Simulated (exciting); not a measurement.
# SiRu (Pm-3m) in exciting: a series of runs

One crystal, SiRu, is run at these levels: LDA, PBE; tasks: single point.

Everything below comes from runs of exciting sodium. Logs are shortened: lines on timing, memory, paths and dates and some standing lists are left out, and cuts for length are marked.

### 1 The structure

It takes space group Pm-3m (No. 221, cubic). Conventional cell: a = 2.916 Å, b = 2.916 Å, c = 2.916 Å, α = 90.00°, β = 90.00°, γ = 90.00°. Ru (site symmetry m-3m) has 8 Si at 2.53 Å as nearest neighbours. Around Si (site symmetry m-3m) lie 8 Ru at 2.53 Å.

The cell comes from a database or a generator and needn't be the stable form of this composition.

### 2 Single point, LDA

Input file input.xml:

```xml
<input>
  <title>SiRu</title>
  <structure speciespath="./" tshift="false">
    <crystal scale="1">
      <basevect>5.510675837729 0.000000000000 0.000000000000</basevect>
      <basevect>0.000000000000 5.510675837729 0.000000000000</basevect>
      <basevect>0.000000000000 0.000000000000 5.510675837729</basevect>
    </crystal>
    <species speciesfile="Ru.xml" rmt="2.3">
      <atom coord="0.000000000000 0.000000000000 0.000000000000"/>
    </species>
    <species speciesfile="Si.xml" rmt="2">
      <atom coord="0.500000000000 0.500000000000 0.500000000000"/>
    </species>
  </structure>
  <groundstate do="fromscratch" ngridk="9 9 9" rgkmax="7.8" gmaxvr="14" lmaxapw="10" lmaxmat="10" lmaxvr="8" xctype="LDA_PW" stype="Gaussian" swidth="0.00183747" nempty="14" ValenceRelativity="iora*" epsengy="1e-05" epspot="1e-05" maxscl="60" tforce="true" outputlevel="normal"/>
</input>
```

Potentials or basis: all-electron LAPW+lo, shipped species files, valence relativity iora*.

On the command line:

```sh
$ OMP_NUM_THREADS=1 exciting_smp
```

INFO.OUT:

```text
================================================================================
EXCITING SODIUM started
[... 10 lines left out ...]

 Lattice vectors (cartesian) :
      5.5106758377      0.0000000000      0.0000000000
      0.0000000000      5.5106758377      0.0000000000
      0.0000000000      0.0000000000      5.5106758377

 Reciprocal lattice vectors (cartesian) :
      1.1401841611      0.0000000000      0.0000000000
      0.0000000000      1.1401841611      0.0000000000
      0.0000000000      0.0000000000      1.1401841611

 Unit cell volume                           :     167.3457140536
 Brillouin zone volume                      :       1.4822621233

 Species :    1 (Ru)
     parameters loaded from                 :    Ru.xml
     name                                   :    ruthenium
     nuclear charge                         :     -44.00000000
     electronic charge                      :      44.00000000
     atomic mass                            :  184239.33920000
     muffin-tin radius                      :       2.30000000
     # of radial points in muffin-tin       :     400

     atomic positions (lattice) :
       1 :   0.00000000  0.00000000  0.00000000

 Species :    2 (Si)
     parameters loaded from                 :    Si.xml
     name                                   :    silicon
     nuclear charge                         :     -14.00000000
     electronic charge                      :      14.00000000
     atomic mass                            :   51196.73454000
     muffin-tin radius                      :       2.00000000
     # of radial points in muffin-tin       :     300

     atomic positions (lattice) :
       1 :   0.50000000  0.50000000  0.50000000

 Total number of atoms per unit cell        :       2

 Spin treatment                             :    spin-unpolarised

 Number of Bravais lattice symmetries       :      48
 Number of crystal symmetries               :      48

 k-point grid                               :       9    9    9
 Total number of k-points                   :      35
 k-point set is reduced with crystal symmetries

 R^MT_min * |G+k|_max (rgkmax)              :       7.80000000
 Species with R^MT_min                      :       2 (Si)
 Maximum |G+k| for APW functions            :       3.90000000
 Maximum |G| for potential and density      :      14.00000000

 G-vector grid sizes                        :      25    25    25
 Total number of G-vectors                  :    7809

 Maximum angular momentum used for
     APW functions                          :      10
     computing H and O matrix elements      :      10
     potential and density                  :       8
     inner part of muffin-tin               :       2

 Total nuclear charge                       :     -58.00000000
 Total electronic charge                    :      58.00000000
 Total core charge                          :      38.00000000
 Total valence charge                       :      20.00000000

 Number of empty states                     :      14
 Total number of valence states             :      25

 Maximum Hamiltonian size                   :     192
 Maximum number of plane-waves              :     175
 Total number of local-orbitals             :      17

 Exchange-correlation type                  :       3
     Perdew-Wang, Phys. Rev. B 45, 13244 (1992)

 Smearing scheme                            :    Gaussian
 Smearing width                             :       0.00183747

[... 17 lines left out ...]
+ SCF iteration number :    1                                                  +
++++++++++++++++++++++++++++++++++++++++++++++++++++++++++++++++++++++++++++++++
 Total energy                               :     -4801.76950504
 _______________________________________________________________
 Fermi energy                               :         0.52669710
 Kinetic energy                             :      5007.44241764
 Coulomb energy                             :     -9660.25249387
 Exchange energy                            :      -143.75012471
 Correlation energy                         :        -5.20930409

 DOS at Fermi energy (states/Ha/cell)       :        24.65454999

 Electron charges :
     core                                   :        38.00000000
     core leakage                           :         0.00396010
     valence                                :        20.00000000
     interstitial                           :         4.26830502
     charge in muffin-tin spheres :
                  atom     1    Ru          :        41.77322916
                  atom     2    Si          :        11.95846582
     total charge in muffin-tins            :        53.73169498
     total charge                           :        58.00000000

++++++++++++++++++++++++++++++++++++++++++++++++++++++++++++++++++++++++++++++++
+ SCF iteration number :    2                                                  +
++++++++++++++++++++++++++++++++++++++++++++++++++++++++++++++++++++++++++++++++
 Total energy                               :     -4815.61424729
 _______________________________________________________________
 Fermi energy                               :         0.49924551
 Kinetic energy                             :      4999.19977924
 Coulomb energy                             :     -9665.48437891
 Exchange energy                            :      -144.10974341
 Correlation energy                         :        -5.21990421

 DOS at Fermi energy (states/Ha/cell)       :        18.55738253

 Electron charges :
     core                                   :        38.00000000
     core leakage                           :         0.00394697
     valence                                :        20.00000000
     interstitial                           :         3.99738375
     charge in muffin-tin spheres :
                  atom     1    Ru          :        42.25334658
                  atom     2    Si          :        11.74926966
     total charge in muffin-tins            :        54.00261625
     total charge                           :        58.00000000
[... 296 lines left out ...]
++++++++++++++++++++++++++++++++++++++++++++++++++++++++++++++++++++++++++++++++
+ SCF iteration number :   13                                                  +
++++++++++++++++++++++++++++++++++++++++++++++++++++++++++++++++++++++++++++++++
 Total energy                               :     -4816.52969754
 _______________________________________________________________
 Fermi energy                               :         0.49300295
 Kinetic energy                             :      4998.47787016
 Coulomb energy                             :     -9665.65378223
 Exchange energy                            :      -144.13315306
 Correlation energy                         :        -5.22063240

 DOS at Fermi energy (states/Ha/cell)       :        18.48893885

 Electron charges :
     core                                   :        38.00000000
     core leakage                           :         0.00378205
     valence                                :        20.00000000
     interstitial                           :         3.96892378
     charge in muffin-tin spheres :
                  atom     1    Ru          :        42.23982330
                  atom     2    Si          :        11.79125292
     total charge in muffin-tins            :        54.03107622
     total charge                           :        58.00000000

 RMS change in effective potential (target) :  0.348242E-10  ( 0.100000E-04)
 Absolute change in total energy   (target) :  0.432556E-07  ( 0.100000E-04)
 Charge distance                   (target) :  0.153661E-09  ( 0.100000E-04)
 Abs. change in max-nonIBS-force   (target) :   0.00000      ( 0.500000E-04)

++++++++++++++++++++++++++++++++++++++++++++++++++++++++++++++++++++++++++++++++
| Convergency criteria checked for the last 2 iterations                       +
| Convergence targets achieved. Performing final SCF iteration                 +
++++++++++++++++++++++++++++++++++++++++++++++++++++++++++++++++++++++++++++++++
 Total energy                               :     -4816.52969754
 _______________________________________________________________
 Fermi energy                               :         0.49300295
 Kinetic energy                             :      4998.47787016
 Coulomb energy                             :     -9665.65378223
 Exchange energy                            :      -144.13315306
 Correlation energy                         :        -5.22063240

 DOS at Fermi energy (states/Ha/cell)       :        18.48893878

 Electron charges :
     core                                   :        38.00000000
     core leakage                           :         0.00378205
     valence                                :        20.00000000
     interstitial                           :         3.96892378
     charge in muffin-tin spheres :
                  atom     1    Ru          :        42.23982330
                  atom     2    Si          :        11.79125292
     total charge in muffin-tins            :        54.03107622
     total charge                           :        58.00000000

++++++++++++++++++++++++++++++++++++++++++++++++++++++++++++++++++++++++++++++++
+ Self-consistent loop stopped                                                 +
++++++++++++++++++++++++++++++++++++++++++++++++++++++++++++++++++++++++++++++++
 STATE.OUT is written

--------------------------------------------------------------------------------
- Writing atomic positions and forces                                          -
--------------------------------------------------------------------------------

 Atomic positions (lattice) :
 atom     1  Ru  :     0.00000000    0.00000000    0.00000000
 atom     2  Si  :     0.50000000    0.50000000    0.50000000

 Total atomic forces including IBS (cartesian) :
 atom     1  Ru  :     0.00000000    0.00000000    0.00000000
 atom     2  Si  :     0.00000000    0.00000000   -0.00000000

 Atomic force components including IBS (cartesian) :
 atom     1  Ru  :     0.00000000    0.00000000    0.00000000   HF force
                 :    -0.00000000    0.00000000    0.00000000   core correction
                 :     0.00000000    0.00000000   -0.00000000   IBS correction
 atom     2  Si  :    -0.00000000    0.00000000    0.00000000   HF force
                 :     0.00000000    0.00000000    0.00000000   core correction
                 :    -0.00000000    0.00000000    0.00000000   IBS correction

********************************************************************************
[... 7 lines left out ...]
| EXCITING SODIUM stopped                                                      =
================================================================================
```

Run time: 31 s. Hardware: 1 thread of Arm Neoverse V2, shared host; peak memory 0.12 GiB.

Results:

| Item | Value |
| --- | --- |
| Free energy | -131064.4508 eV |
| Band gap on the k mesh | none (metal or under the smearing width) |
| All electrons inside the program's atomic spheres | Ru 42.24; Si 11.79 (radii Ru 2.3, Si 2.0 bohr) |

Levels at points of the mesh, in eV from the Fermi level:
| k point | band 8 | band 9 | band 10 | band 11 | band 12 | band 13 |
| --- | --- | --- | --- | --- | --- | --- |
| (0.00, 0.00, 0.00) | -0.93 | -0.93 | -0.93 | 2.59 | 2.59 | 2.59 |

### 3 Single point, LDA

input.xml, as its differences from that of step 2:

```diff
@@ -15,3 +15,3 @@
   </structure>
-  <groundstate do="fromscratch" ngridk="9 9 9" rgkmax="7.8" gmaxvr="14" lmaxapw="10" lmaxmat="10" lmaxvr="8" xctype="LDA_PW" stype="Gaussian" swidth="0.00183747" nempty="14" ValenceRelativity="iora*" epsengy="1e-05" epspot="1e-05" maxscl="60" tforce="true" outputlevel="normal"/>
+  <groundstate do="fromscratch" ngridk="9 9 9" rgkmax="7.8" gmaxvr="14" lmaxapw="10" lmaxmat="10" lmaxvr="8" xctype="LDA_PW" stype="Gaussian" swidth="0.00073499" nempty="14" ValenceRelativity="iora*" epsengy="1e-05" epspot="1e-05" maxscl="60" tforce="true" outputlevel="low"/>
 </input>
```

Potentials or basis: all-electron LAPW+lo, shipped species files, valence relativity iora*.

On the command line:

```sh
$ OMP_NUM_THREADS=1 exciting_smp
```

It took 31 s on 1 thread of Arm Neoverse V2, shared host; peak memory 0.12 GiB.

The run converged. Its results:

| Item | Value |
| --- | --- |
| Free energy | -131064.4503 eV |
| Band gap on the k mesh | none (metal or under the smearing width) |

Levels at points of the mesh, in eV from the Fermi level:
| k point | band 8 | band 9 | band 10 | band 11 | band 12 | band 13 |
| --- | --- | --- | --- | --- | --- | --- |
| (0.00, 0.00, 0.00) | -0.92 | -0.92 | -0.92 | 2.60 | 2.60 | 2.60 |

### 4 Single point, PBE

input.xml, as its differences from that of step 3:

```diff
@@ -15,3 +15,3 @@
   </structure>
-  <groundstate do="fromscratch" ngridk="9 9 9" rgkmax="7.8" gmaxvr="14" lmaxapw="10" lmaxmat="10" lmaxvr="8" xctype="LDA_PW" stype="Gaussian" swidth="0.00073499" nempty="14" ValenceRelativity="iora*" epsengy="1e-05" epspot="1e-05" maxscl="60" tforce="true" outputlevel="low"/>
+  <groundstate do="fromscratch" ngridk="9 9 9" rgkmax="7.8" gmaxvr="14" lmaxapw="10" lmaxmat="10" lmaxvr="8" xctype="GGA_PBE" stype="Gaussian" swidth="0.00073499" nempty="14" ValenceRelativity="iora*" epsengy="1e-05" epspot="1e-05" maxscl="60" tforce="true" outputlevel="low"/>
 </input>
```

On the command line:

```sh
$ OMP_NUM_THREADS=1 exciting_smp
```

It took 31 s on 1 thread of Arm Neoverse V2, shared host; peak memory 0.12 GiB.

It converged, with:

```yaml
Free_energy: -131211.6957 eV
Band_gap_on_the_k_mesh: none (metal or under the smearing width)
```

Levels at points of the mesh, in eV from the Fermi level:
```
           k point  band 8  band 9  band 10  band 11  band 12  band 13
(0.00, 0.00, 0.00)   -0.95   -0.95    -0.95     2.62     2.62     2.62
```

### 5 The runs side by side

```tsv
level	smearing	outputlevel	gap on the mesh (eV)
LDA	gaussian 0.05 eV	normal	none
LDA	gaussian 0.02 eV	low	none
PBE	gaussian 0.02 eV	low	none
```

Alike in all rows: task single point; potentials or basis all-electron LAPW+lo, shipped species files, valence relativity iora*; no spin polarisation; cell as given; k mesh 9 × 9 × 9; rgkmax 7.8.

Every run on the cell as given and a fine mesh finds a metal.

Compare energies only between runs with the same functional and basis.
